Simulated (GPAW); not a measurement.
# CoH (Fm-3m) in GPAW: convergence with basis set

Aim: find how far basis set must go before the results for CoH settle, at PBE. This setting moves, with any that are tied to it; all else stays.

Program: GPAW 26.7.0. These are calculated values, not measurements. Logs are shortened: lines on timing, memory, paths and dates and some standing lists are left out, and cuts for length are marked. The log counts tension as positive stress, the text compression.

### 1 The structure

It takes space group Fm-3m (No. 225, cubic). Conventional cell: a = 3.686 Å, b = 3.686 Å, c = 3.686 Å, α = 90.00°, β = 90.00°, γ = 90.00°. Around Co (site symmetry m-3m) lie 6 H at 1.84 Å. H (site symmetry m-3m) is surrounded by 6 Co at 1.84 Å.

The cell comes from a database or a generator and needn't be the stable form of this composition.

### 2 With basis set lcao:sz(dzp)

The input, run.py:

```python
from ase.dft.bandgap import bandgap
from ase.io import read, write
from gpaw import GPAW

atoms = read('CoH.xyz')
atoms.set_initial_magnetic_moments([2.0, 0.0])

calc = GPAW(mode='lcao',
            h=0.16,
            basis='sz(dzp)',
            xc='PBE',
            kpts={'size': (12, 12, 12), 'gamma': True},
            occupations={'name': 'fermi-dirac', 'width': 0.05},
            convergence={'density': 1e-05, 'energy': 1e-05},
            maxiter=100,
            txt='gpaw.txt')
atoms.calc = calc
energy = atoms.get_potential_energy()
forces = atoms.get_forces()
calc.write('gs.gpw')
write('result.traj', atoms)
print(f'Energy: {energy:.6f} eV')
print('Forces (eV/A):')
print(forces.round(4))
print('Moments:', calc.get_magnetic_moments().round(3))
print('Fermi level:', round(calc.get_fermi_level(), 4), 'eV')
print(f'Gap: {bandgap(calc)[0]:.4f} eV, direct: {bandgap(calc, direct=True)[0]:.4f} eV')
```

The input, CoH.xyz:

```xyz
2
Lattice="0.0000000000 1.8429617100 1.8429617100 1.8429617100 0.0000000000 1.8429617100 1.8429617100 1.8429617100 0.0000000000" Properties=species:S:1:pos:R:3 pbc="T T T"
Co     0.0000000000      0.0000000000      0.0000000000
H      1.8429617100      1.8429617100      1.8429617100
```

Potentials or basis: GPAW PAW data sets (gpaw-data 1.2.1), lcao:sz(dzp).

Started as:

```
$ OMP_NUM_THREADS=1 python run.py
```

It took 42 s on 1 thread of Arm Neoverse V1, shared host; peak memory 0.13 GiB.

What came out:

```yaml
Free_energy: -6.8740 eV
Band_gap_on_the_k_mesh: none (metal or under the smearing width)
Net_moment: 1.17 μB per cell
Site_moments: Co +1.15; H -0.01 μB
```

### 3 With basis set lcao:szp(dzp)

Edit run.py of step 2 so:

```diff
@@ -9,3 +9,3 @@
             h=0.16,
-            basis='sz(dzp)',
+            basis='szp(dzp)',
             xc='PBE',
```

CoH.xyz is that of step 2.

Potentials or basis: GPAW PAW data sets (gpaw-data 1.2.1), lcao:szp(dzp).

Started as:

```
$ OMP_NUM_THREADS=1 python run.py
```

Wall time 3 min (1 thread of Arm Neoverse V1, shared host); peak memory 0.14 GiB.

Results:

| Item | Value |
| --- | --- |
| Free energy | -9.8042 eV |
| Band gap on the k mesh | none (metal or under the smearing width) |
| Net moment | 1.17 μB per cell |
| Site moments | Co +1.18; H -0.01 μB |

### 4 With basis set lcao:dz(dzp)

Edit run.py of step 3 so:

```diff
@@ -9,3 +9,3 @@
             h=0.16,
-            basis='szp(dzp)',
+            basis='dz(dzp)',
             xc='PBE',
```

CoH.xyz is that of step 3.

Potentials or basis: GPAW PAW data sets (gpaw-data 1.2.1), lcao:dz(dzp).

Started as:

```
$ OMP_NUM_THREADS=1 python run.py
```

Wall time 58 s (1 thread of Arm Neoverse V1, shared host); peak memory 0.14 GiB.

What came out:

| Property | Result |
| --- | --- |
| Free energy | -10.4984 eV |
| Band gap on the k mesh | none (metal or under the smearing width) |
| Net moment | 1.17 μB per cell |
| Site moments | Co +1.20; H -0.01 μB |

### 5 With basis set lcao:dzp

Edit run.py of step 4 so:

```diff
@@ -9,3 +9,3 @@
             h=0.16,
-            basis='dz(dzp)',
+            basis='dzp',
             xc='PBE',
```

CoH.xyz is that of step 4.

Potentials or basis: GPAW PAW data sets (gpaw-data 1.2.1), lcao:dzp.

Started as:

```
$ OMP_NUM_THREADS=1 python run.py
```

Run time: 3.5 min. Hardware: 1 thread of Arm Neoverse V1, shared host; peak memory 0.15 GiB.

The run converged. Its results:

```
Free energy            : -11.1180 eV
Band gap on the k mesh : none (metal or under the smearing width)
Net moment             : 1.15 μB per cell
Site moments           : Co +1.20; H -0.01 μB
```

### 6 With basis set fd

Edit run.py of step 5 so:

```diff
@@ -7,5 +7,4 @@
 
-calc = GPAW(mode='lcao',
+calc = GPAW(mode='fd',
             h=0.16,
-            basis='dzp',
             xc='PBE',
@@ -13,2 +12,3 @@
             occupations={'name': 'fermi-dirac', 'width': 0.05},
+            nbands=14,
             convergence={'density': 1e-05, 'energy': 1e-05},
```

CoH.xyz is that of step 5.

Potentials or basis: GPAW PAW data sets (gpaw-data 1.2.1), fd.

Started as:

```
$ OMP_NUM_THREADS=1 python run.py
```

Run time: 61 s. Hardware: 1 thread of Arm Neoverse V1, shared host; peak memory 0.22 GiB.

The run converged. Its results:

```
Free energy            : -11.7431 eV
Band gap on the k mesh : none (metal or under the smearing width)
Net moment             : 1.17 μB per cell
Site moments           : Co +1.23; H -0.01 μB
```

### 7 With basis set pw

Edit run.py of step 6 so:

```diff
@@ -2,3 +2,4 @@
 from ase.io import read, write
-from gpaw import GPAW
+from ase.units import GPa
+from gpaw import GPAW, PW
 
@@ -7,4 +8,3 @@
 
-calc = GPAW(mode='fd',
-            h=0.16,
+calc = GPAW(mode=PW(600),
             xc='PBE',
@@ -19,2 +19,3 @@
 forces = atoms.get_forces()
+stress = atoms.get_stress()
 calc.write('gs.gpw')
@@ -24,2 +25,3 @@
 print(forces.round(4))
+print('Stress (GPa):', (stress / GPa).round(3))
 print('Moments:', calc.get_magnetic_moments().round(3))
```

CoH.xyz is that of step 6.

Potentials or basis: GPAW PAW data sets (gpaw-data 1.2.1), pw.

Started as:

```
$ OMP_NUM_THREADS=1 python run.py
```

gpaw.txt:

```text
__  _  _
 | _ |_)|_||  |
 |__||  | ||/\| - 26.7.0

Input parameters:
  mode=PW(ecut=600.0),
  convergence={'density': 1e-05, 'energy': 1e-05},
  kpts=MonkhorstPack(size=(12, 12, 12), gamma=True),
  maxiter=100,
  nbands=14,
  occupations=Occupations(name='fermi-dirac', width=0.05),
  xc=XC(name='PBE')

Diagonalizing LCAO Hamiltonian
Converting LCAO to pw mode

             H

       Co

Atoms  # Å, Bohr magnetons
|   | symbol |        x |        y |        z |    initial magnetic moments |
|---|--------|----------|----------|----------|-----------------------------|
| 0 |     Co | 0.000000 | 0.000000 | 0.000000 | ( 0.0000,  0.0000,  2.0000) |
| 1 |      H | 1.842962 | 1.842962 | 1.842962 | ( 0.0000,  0.0000,  0.0000) |

Unit cell  # Å
| periodic |        x |        y |        z |  lengths |    angles |
|----------|----------|----------|----------|----------|-----------|
|      yes | 0.000000 | 1.842962 | 1.842962 | 2.606341 | 60.000000 |
|      yes | 1.842962 | 0.000000 | 1.842962 | 2.606341 | 60.000000 |
|      yes | 1.842962 | 1.842962 | 0.000000 | 2.606341 | 60.000000 |

Number of symmetries: 48
Symmetry operations  # r_c * U_cc + t_c -> r_c
|    | kind |            matrix            |
|----|------|------------------------------|
|  0 |  σ   |  1, 0, 0,  1, 0,-1,  1,-1, 0 |
|  1 |  C2  |  1, 0, 0,  1,-1, 0,  1, 0,-1 |
|  2 |  E   |  1, 0, 0,  0, 1, 0,  0, 0, 1 |
|  3 |  σ   |  1, 0, 0,  0, 0, 1,  0, 1, 0 |
|  4 |  C4  |  1, 0,-1,  1, 0, 0,  1,-1, 0 |
|  5 |  S6  |  1, 0,-1,  1,-1, 0,  1, 0, 0 |
|  6 |  σ   |  1, 0,-1,  0, 1,-1,  0, 0,-1 |
|  7 |  C3  |  1, 0,-1,  0, 0,-1,  0, 1,-1 |
|  8 |  S6  |  1,-1, 0,  1, 0, 0,  1, 0,-1 |
|  9 |  C4  |  1,-1, 0,  1, 0,-1,  1, 0, 0 |
| 10 |  C3  |  1,-1, 0,  0,-1, 1,  0,-1, 0 |
| 11 |  σ   |  1,-1, 0,  0,-1, 0,  0,-1, 1 |
| 12 |  σ   |  0, 1, 0,  1, 0, 0,  0, 0, 1 |
| 13 |  C4  |  0, 1, 0,  0, 1,-1, -1, 1, 0 |
| 14 |  C3  |  0, 1, 0,  0, 0, 1,  1, 0, 0 |
[... 169 lines left out ...]
|iter:   4| |  -11.593881 | -2.51 | -1.43 |  +1.3916|
|iter:   5| |  -11.585331 | -3.06 | -1.46 |  +1.2358|
|iter:   6| |  -11.586412 | -4.37 | -2.12 |  +1.1457|
|iter:   7| |  -11.586530 | -5.57 | -2.46 |  +1.1594|
|iter:   8| |  -11.586553 | -5.88 | -2.85 |  +1.1672|
|iter:   9| |  -11.586553c| -7.91c| -3.83 |  +1.1676|
|iter:  10| |  -11.586553c| -7.85c| -4.12 |  +1.1677|
|iter:  11| |  -11.586553c| -8.50c| -4.92 |  +1.1677|
|iter:  12| |  -11.586553c| -8.44c| -5.16c|  +1.1677|

Converged in 12 steps
Energy contributions relative to reference atoms: (reference = -37915.200068)

Energy contributions:
  Kinetic:          17.210353
  Coulomb:         -14.608460
  Zero:             -0.060317
  External:          0.000000
  Xc:              -14.123431
  Entropy:          -0.009396
  Spinorbit:         0.000000
  ----------------------------
  Free energy:     -11.591251
  Extrapolated:    -11.586553

dipole moment: (-9.880435, -9.880435, -9.880435)  # |e|*Ang

Total magnetic moment: (0.000000, 0.000000, 1.167654)

Local magnetic moments
|        x |        y |         z |
|----------|----------|-----------|
| 0.000000 | 0.000000 |  1.229009 |  # Co   0
| 0.000000 | 0.000000 | -0.005548 |  # H    1

Fermi level: 10.769
Eigenvalues  # (at kpt = [-0.000, -0.000, -0.000])
| band index |      eig [eV] | occ [0-1] |      eig [eV] | occ [0-1] |
|------------|---------------|-----------|---------------|-----------|
|          0 |        -1.874 |     1.000 |        -1.910 |     1.000 |
|          1 |         8.076 |     1.000 |         9.359 |     1.000 |
|          2 |         8.076 |     1.000 |         9.359 |     1.000 |
|          3 |         8.076 |     1.000 |         9.359 |     1.000 |
|          4 |         9.176 |     1.000 |        10.289 |     1.000 |
|          5 |         9.176 |     1.000 |        10.289 |     1.000 |
|          6 |        25.450 |     0.000 |        25.423 |     0.000 |
|          7 |        31.523 |     0.000 |        31.224 |     0.000 |
|          8 |        31.920 |     0.000 |        31.921 |     0.000 |
|          9 |        31.920 |     0.000 |        31.921 |     0.000 |
|         10 |        31.920 |     0.000 |        31.921 |     0.000 |
|         11 |        36.806 |     0.000 |        37.087 |     0.000 |
|         12 |        36.806 |     0.000 |        37.087 |     0.000 |
|         13 |        36.806 |     0.000 |        37.087 |     0.000 |

No gap
No difference between direct/indirect transitions

Forces  # eV/Ang
|        x |        y |        z |
|----------|----------|----------|
| -0.00000 |  0.00000 |  0.00000 |  # Co   0
| -0.00000 | -0.00000 | -0.00000 |  # H    1

Stress tensor  # eV/Ang^3
|         x |         y |         z |
|-----------|-----------|-----------|
| -0.018678 | -0.000000 |  0.000000 |
| -0.000000 | -0.018678 | -0.000000 |
|  0.000000 | -0.000000 | -0.018678 |

# Writing to gs.gpw (mode='')
```

stdout:

```text
Energy: -11.586553 eV
Forces (eV/A):
[[-0.  0.  0.]
 [-0. -0. -0.]]
Stress (GPa): [-2.993 -2.993 -2.993 -0.     0.    -0.   ]
Moments: [ 1.229 -0.006]
Fermi level: 10.7693 eV
Gap: 0.0000 eV, direct: 0.0000 eV
```

Wall time 23 s (1 thread of Arm Neoverse V1, shared host); peak memory 0.14 GiB.

What came out:

```yaml
Free_energy: -11.5913 eV
Pressure: 3.0 GPa
Band_gap_on_the_k_mesh: none (metal or under the smearing width)
Net_moment: 1.17 μB per cell
Site_moments: Co +1.23; H -0.01 μB
```

### 8 Result

```
    basis set  energy less the tightest run, at zero smearing (meV/atom)  largest site moment (μB)  SCF cycles  CPU time (s)  peak memory (GiB)
 lcao:sz(dzp)                                                    2358.77                      1.15          11            42               0.13
lcao:szp(dzp)                                                     893.40                      1.18          11           180               0.14
 lcao:dz(dzp)                                                     546.61                      1.20          11            58               0.14
     lcao:dzp                                                     236.65                      1.20          11           210               0.15
           fd                                                     -75.92                      1.23          14            60               0.22
           pw                                                       0.00                      1.23          12            23               0.14
```

Against the tightest run, the largest site moment stays within 0.02 μB from fd on. Not settled before the last step: the energy (to 1 meV/atom). The tightest run that finished is the yardstick and may itself not be fully converged.
